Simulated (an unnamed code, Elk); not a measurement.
# Core levels of NbRh

```yaml
crystal:
  lattice:
    - [2.84200, 0.00000, 0.00000]
    - [0.00000, 2.84200, 0.00000]
    - [0.00000, 0.00000, 3.80900]
  atoms:
    - { symbol: Nb, position: [0.00000, 0.00000, 0.00000] }
    - { symbol: Rh, position: [0.50000, 0.50000, 0.50000] }
```

Atoms are numbered in the order listed.

The cell comes from COD entry 2310202, which wasn't checked; take it as a given geometry.

Computed with Elk 11.2.3 with local patches, DFT, PBE, all-electron APW+lo, Dirac cores, scalar-relativistic bands.

Sampling and basis: a Γ-centred 10×10×8 k mesh, Fermi–Dirac smearing of 0.0272 eV, R·Kmax = 8 on the mean sphere radius, lmax = 10, no spin polarisation; the unnamed code's LAPW agrees with Elk's plain run of this crystal in finding no gap (where the two part, Elk's levels and gaps are left out).

Levels are Kohn–Sham eigenvalues in eV below the Fermi level. Cores are solved by the Dirac equation on point nuclei, without Breit or QED terms; the bands are scalar-relativistic. These are initial-state values: measured binding energies are usually larger (except deep s levels of the heaviest atoms), while splittings and shifts carry over better.

Rh2 (sphere radius 2.41 bohr, 43.67 e inside): 1s 23022.9, 2s 3333.9, 2p1/2 3086.5, 2p3/2 2941.8, 3s 592.69, 3p1/2 495.85, 3p3/2 470.97, 3d3/2 299.58, 3d5/2 294.67

Task: List the core levels of Nb1.

Result: 1s 18796.4, 2s 2625.8, 2p1/2 2409.4, 2p3/2 2313.6, 3s 435.22, 3p1/2 353.75, 3p3/2 338.24, 3d3/2 194.44, 3d5/2 191.55.

Task: What are the spin–orbit splittings of the core shells of Rh2?

Result: 2p 144.7 eV, 3p 24.9 eV, 3d 4.9 eV.

Shifts from these values (positive: deeper below the Fermi level) under changes of the run:

```json
{"change": "volume scaled by 1.02", "Nb1 1s (eV)": "+0.07", "Nb1 3d5/2 (eV)": "+0.07", "Rh2 1s (eV)": "-0.02", "Rh2 3d5/2 (eV)": "-0.02"}
{"change": "volume scaled by 1.04", "Nb1 1s (eV)": "+0.15", "Nb1 3d5/2 (eV)": "+0.13", "Rh2 1s (eV)": "-0.03", "Rh2 3d5/2 (eV)": "-0.05"}
{"change": "functional LDA", "Nb1 1s (eV)": "?", "Nb1 3d5/2 (eV)": "+0.09", "Rh2 1s (eV)": "-30.04", "Rh2 3d5/2 (eV)": "?"}
{"change": "volume scaled by 0.96", "Nb1 1s (eV)": "-0.15", "Nb1 3d5/2 (eV)": "-0.14", "Rh2 1s (eV)": "+0.03", "Rh2 3d5/2 (eV)": "+0.05"}
{"change": "functional PBEsol", "Nb1 1s (eV)": "-12.10", "Nb1 3d5/2 (eV)": "-0.04", "Rh2 1s (eV)": "-13.41", "Rh2 3d5/2 (eV)": "+0.02"}
{"change": "volume scaled by 0.98", "Nb1 1s (eV)": "-0.08", "Nb1 3d5/2 (eV)": "-0.07", "Rh2 1s (eV)": "+0.02", "Rh2 3d5/2 (eV)": "+0.02"}
```

Task: What belongs in the row "functional LDA", column "Nb1 1s (eV)"?

Result: -26.92.

Task: Give the missing entry: row "functional LDA", column "Rh2 3d5/2 (eV)".

Result: +0.16.

Wall-clock with 2 atoms in the input: unnamed code, 81 s, on one thread. The unnamed code was a development build.
